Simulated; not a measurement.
Crystal: LaSb.

```
CELL_PARAMETERS angstrom
0.00000 3.24500 3.24500
3.24500 0.00000 3.24500
3.24500 3.24500 0.00000
ATOMIC_POSITIONS crystal
La 0.00000 0.00000 0.00000
Sb 0.50000 0.50000 0.50000
```

- Program: an electronic-structure code
- Task: relaxation of cell and atoms
- Functional: PBE0
- Potentials or basis: built-in PAW
- Cutoff: 420 eV (not typed: the program's choice for these potentials)
- k mesh: 4 × 4 × 4
- Occupations: fermi-dirac, width 0.05 eV
- Spin: no spin polarisation

At the start: volume 34.17 Å³/atom.

Q: Where does the relaxation end?

A: It ends after 4 steps and the volume is 34.85 Å³/atom (+2.0 %); space group Fm-3m (No. 225, to 0.05 Å).

Step by step:
```tsv
step	energy change (eV)	largest force (eV/Å)	volume (Å³)
1	0.0000	0.0000	68.34
2	-0.0015	0.0000	70.76
3	-0.0046	0.0000	69.70
4	-0.0047	0.0000	69.70
```

Final structure:
```
CELL_PARAMETERS angstrom
0.00000 3.26644 3.26644
3.26644 0.00000 3.26644
3.26644 3.26644 0.00000
ATOMIC_POSITIONS crystal
La 0.00000 0.00000 0.00000
Sb 0.50000 0.50000 0.50000
```

Caveat: the k mesh is coarse (spacing up to 0.42 Å⁻¹), so the values aren't converged, least of all with exact exchange; the magnetic or orbital state may not be the lowest; the plane-wave basis is chosen anew once the cell has moved, so the energies of steps on either side of that aren't comparable; the PAW data sets come from PBE, with cores solved anew for the run's functional, which leaves a small shift of forces and pressure.

Cost: the PBE0 cell relaxation behind this (2 atoms in its input) took 66 s of wall time on one NVIDIA H100 GPU, with 2 threads of AMD EPYC 7R13 (Zen 3). The host was shared, and the program was a development build.
